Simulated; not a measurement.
# TaSeS: energies, forces and stress near the listed structure, part 2 of 2

Aim: see how energy, forces, stress and gap of TaSeS answer to further strains and shifts, swapped elements, distortions that keep the symmetry. Nothing is relaxed unless a step says so.

DFT PBE, scalar-relativistic, plane waves, PAW. The steps go on from the part before.

## Step 8: Substitution of an element, cell strained: Ta → V, first probe

The change: V takes all sites of Ta, and lengths are scaled by 0.974 as a first guess of the size; strain xx, yy, zz, yz, xz, xy = -1.1, -1.1, -1.1, +0.0, +0.0, +0.0 %.

Contents of input.yaml:

```yaml
crystal:
  lattice:
    - [3.3088482718, 0.0, 0.0]
    - [-1.654424136, 2.8655466607, 0.0]
    - [0.0, 0.0, 6.167911987]
  atoms:
    - { symbol: V, position: [0.0, 0.0, 0.010597], spin: 2.0 }
    - { symbol: Se, position: [0.66666667, 0.33333333, 0.743908] }
    - { symbol: S, position: [0.33333333, 0.66666667, 0.245495] }
basis:
  ecutwfc: 420
kpoints:
  mp_grid: { grid: [6, 6, 4] }
hamiltonian:
  xc: pbe
scf:
  occupations: { method: gaussian, width: 0.1 }
  lower_state_search: "off"
output:
  forces: true
  stress: true
  eigenvalues: true
  populations: true
magnetization:
  spin_polarized: true
```

The run is started by

```sh
> dft run input.yaml --threads 1 --pin off --max-ram 1331MiB --backend cpu --events-out ev --progress --plain --runs-dir out
```

The log of the run:

```text
Warning: RAYON_NUM_THREADS=1 ignored (pool sized by the plan → 1); use --threads N
Engine: dft, x86_64-unknown-linux-gnu
Pseudopotentials: kind: paw
Pseudopotential: V, paw, valence charge 13, recommended cutoff 420 eV (normal), V.paw
Pseudopotential: Se, paw, valence charge 16, recommended cutoff 420 eV (normal), Se.paw
Pseudopotential: S, paw, valence charge 6, recommended cutoff 420 eV (normal), S.paw
Functional definition: PBE
  parameter kappa = 0.804
  parameter beta = 0.06672455060314922
  exchange = pbe_x(kappa = kappa, mu = beta*pi^2/3)
  correlation = pbe_c(beta = beta)
Crystal: 3 atoms, lattice volume = 58.482 Å³
Basis set: ecut = 420 eV, 1161 PW (Γ), exchange–correlation on 48×48×90 points (8 copies of the dense FFT grid, shifted against one another)
Bands: 23, of which v1, the nominal top of the filled ones, is band 18 counted from 1 (17 counted from 0)
Symmetry: 6 space group operations
Space group: P3m1 (ITA 156), of the structure as read, at distance tolerance 3.9e-5 Å
Magnetic group: BNS 156.49 (UNI 1279), of the structure as read, at distance tolerance 3.9e-5 Å
k-points: 24 of 144 (time reversal used)
Non-local potential: V, projectors of the file, l = 0: 3, l = 1: 2, l = 2: 3, l = 3: 1
Non-local potential: Se, projectors of the file, l = 0: 2, l = 1: 2, l = 2: 3, l = 3: 1
Non-local potential: S, projectors of the file, l = 0: 2, l = 1: 2, l = 2: 2
PAW form: soft (Blöchl's): semilocal exchange-correlation on the pseudo side does not see the compensation charge
PAW one-centre angular grid: V, 590 points (default); XC on 64 Gauss nodes
PAW one-centre angular grid: Se, 590 points (default); XC on 64 Gauss nodes
PAW one-centre angular grid: S, 110 points (default); XC on 64 Gauss nodes
Initial density: superposition of atomic densities (chi_scale 0.1, normalization cell, long waves kept (reshape's long-wave potential 0.08 eV rms))
Starting moments: Σ|m| = 2 μB on 1 of 3 sites
Initial wavefunctions: pseudopotential atomic-orbital guess
Functional: x = pbe(κ = 0.804, μ = 0.2195149727645171), c = pbe(β = 0.06672455060314922)
SCF iter   1: F=—  HF=-9288.236813 eV  |F-HF|=—  |Δ(HF+E_count)|=         —  Δρ=7.91e-2 (↑5.57e-2 ↓7.91e-2)  dr2=2.95e1  dr2_m=1.83e-1  M=1.429 μB ∫|m|=1.857 μB  β_m=0.30  ethr=3.10e-3  ⟨swp⟩=5.1  Hψ=4608  notcnv=0
preconditioner: auto → Kerker (q_TF=auto, 2.505 Å⁻¹)  [metal: Δε(μ)=0.024 eV  Ē_g=7.595 eV  σ=0.100 eV  W_gap=0.14  n_scr=22 (ndim 8)  ℏωp=20.0 eV  f_vac=0.009  D(μ)=3.41/eV (n_scr^D=36)]
spin=Collinear: Kerker preconditioning applied to the charge; magnetization (m = ρ↑ − ρ↓) channel mixes plain (no charge-response kernel on spin).
SCF iter   2: F=—  HF=-9286.758560 eV  |F-HF|=—  |Δ(HF+E_count)|=    1.48e0  Δρ=6.84e-2 (↑6.84e-2 ↓2.48e-2)  dr2=3.53e0  dr2_m=7.87e-1  M=0.865 μB ∫|m|=1.283 μB  β_m=0.30  ethr=3.10e-3  ⟨swp⟩=3.0  Hψ=2447  notcnv=0  defer=33
SCF iter   3: F=—  HF=-9286.356012 eV  |F-HF|=—  |Δ(HF+E_count)|=   4.03e-1  Δρ=3.35e-2 (↑3.35e-2 ↓2.53e-2)  dr2=2.39e0  dr2_m=3.22e-1  M=0.863 μB ∫|m|=1.344 μB  β_m=0.30  ethr=3.10e-3  ⟨swp⟩=2.1  Hψ=1823  notcnv=0  defer=31
SCF iter   4: F=—  HF=-9285.961426 eV  |F-HF|=—  |Δ(HF+E_count)|=   3.95e-1  Δρ=3.01e-2 (↑1.05e-2 ↓3.01e-2)  dr2=1.40e0  dr2_m=8.93e-2  M=0.896 μB ∫|m|=1.443 μB  β_m=1.00  ethr=3.10e-3  ⟨swp⟩=2.5  Hψ=2098  notcnv=0  defer=32
SCF iter   5: F=—  HF=-9285.910016 eV  |F-HF|=—  |Δ(HF+E_count)|=   5.14e-2  Δρ=2.02e-2 (↑2.02e-2 ↓7.17e-3)  dr2=5.12e-1  dr2_m=2.89e-2  M=0.817 μB ∫|m|=1.244 μB  β_m=0.30  ethr=3.10e-3  ⟨swp⟩=2.2  Hψ=1733  notcnv=0  defer=32
SCF iter   6: F=—  HF=-9285.856878 eV  |F-HF|=—  |Δ(HF+E_count)|=   5.31e-2  Δρ=7.69e-3 (↑7.69e-3 ↓3.80e-3)  dr2=4.50e-2  dr2_m=1.27e-2  M=0.800 μB ∫|m|=1.242 μB  β_m=1.00  ethr=1.46e-3  ⟨swp⟩=2.1  Hψ=1485  notcnv=0  defer=33
SCF iter   7: F=—  HF=-9285.858635 eV  |F-HF|=—  |Δ(HF+E_count)|=   1.76e-3  Δρ=3.88e-3 (↑1.93e-3 ↓3.88e-3)  dr2=2.25e-2  dr2_m=1.18e-3  M=0.769 μB ∫|m|=1.190 μB  β_m=0.30  ethr=1.29e-4  ⟨swp⟩=2.1  Hψ=1480  notcnv=0  defer=33
SCF iter   8: F=—  HF=-9285.864075 eV  |F-HF|=—  |Δ(HF+E_count)|=   5.44e-3  Δρ=2.54e-3 (↑2.54e-3 ↓2.49e-3)  dr2=1.01e-3  dr2_m=2.94e-3  M=0.749 μB ∫|m|=1.147 μB  β_m=0.30  ethr=6.43e-5  ⟨swp⟩=2.0  Hψ=2165  notcnv=0  defer=35
Mixer restart at iter 8: flushing history
spin-set hold released at iteration 8 (site moments contracting): the magnetisation degrees of freedom join the quasi-Newton model from the next iteration; the mixer history was flushed
SCF iter   9: F=—  HF=-9285.866959 eV  |F-HF|=—  |Δ(HF+E_count)|=   2.88e-3  Δρ=2.77e-3 (↑2.63e-3 ↓2.77e-3)  dr2=7.29e-4  dr2_m=3.66e-3  M=0.731 μB ∫|m|=1.115 μB  β_m=0.53  ethr=2.88e-6  ⟨swp⟩=2.0  Hψ=1834  notcnv=0  defer=35
SCF iter  10: F=—  HF=-9285.875063 eV  |F-HF|=—  |Δ(HF+E_count)|=   8.10e-3  Δρ=3.48e-3 (↑3.48e-3 ↓1.65e-3)  dr2=3.19e-3  dr2_m=3.48e-3  M=0.666 μB ∫|m|=0.986 μB  β_m=0.76  ethr=2.08e-6  ⟨swp⟩=2.0  Hψ=1909  notcnv=0  defer=35
SCF iter  11: F=—  HF=-9285.878313 eV  |F-HF|=—  |Δ(HF+E_count)|=   3.25e-3  Δρ=2.63e-3 (↑9.82e-4 ↓2.63e-3)  dr2=1.07e-2  dr2_m=4.19e-4  M=0.629 μB ∫|m|=0.901 μB  β_m=0.69  ethr=2.08e-6  ⟨swp⟩=2.0  Hψ=2157  notcnv=0  defer=35
SCF iter  12: F=—  HF=-9285.877672 eV  |F-HF|=—  |Δ(HF+E_count)|=   6.41e-4  Δρ=5.15e-4 (↑5.15e-4 ↓1.95e-4)  dr2=1.92e-4  dr2_m=4.50e-5  M=0.619 μB ∫|m|=0.862 μB  β_m=0.67  ethr=2.08e-6  ⟨swp⟩=2.0  Hψ=2001  notcnv=0  defer=35
SCF iter  13: F=—  HF=-9285.877668 eV  |F-HF|=—  |Δ(HF+E_count)|=   3.31e-6  Δρ=1.94e-4 (↑7.60e-5 ↓1.94e-4)  dr2=3.32e-5  dr2_m=8.13e-6  M=0.620 μB ∫|m|=0.860 μB  β_m=0.84  ethr=5.49e-7  ⟨swp⟩=2.1  Hψ=1929  notcnv=0  defer=35
Error: SIGTERM received: cancelled by the caller after 13 completed SCF iterations
```

Run time: 11 s. Hardware: 1 thread of an x86-64 CPU, shared host.

It was stopped at the time limit.

## Step 9: Results

This closing draws on all 2 parts.

```
step                                                case  energy (meV/atom)  pressure (GPa)  largest force (eV/Å)  gap on the mesh (eV)
   2                     a change within the space group               +0.0           -11.0                  3.16                  0.00
   4  substitution of an element, cell strained: Ta → Hf                n/a            -2.3                  1.34                  0.00
   5                a distortion that keeps the symmetry              -54.2            23.9                  3.37                  0.00
   6                a distortion that keeps the symmetry             -191.2            11.7                  2.19                  0.00
   7                          a change within a subgroup            timeout
```

Energies are counted from step 2, with the smearing taken to zero. Other atoms or functionals have another zero of energy (n/a). A gap of 0.00 means none on the mesh at this level.

What this shows: Among the distorted cells of the listed formula and level the largest force, 3.37 eV/Å, acts on Se2 in step 5. The distorted cells of the listed formula and level show no gap on the mesh. Spin-orbit coupling is left out for Hf, Ta. Spin polarisation is off in the runs that give these values; a magnetic solution could lie lower.
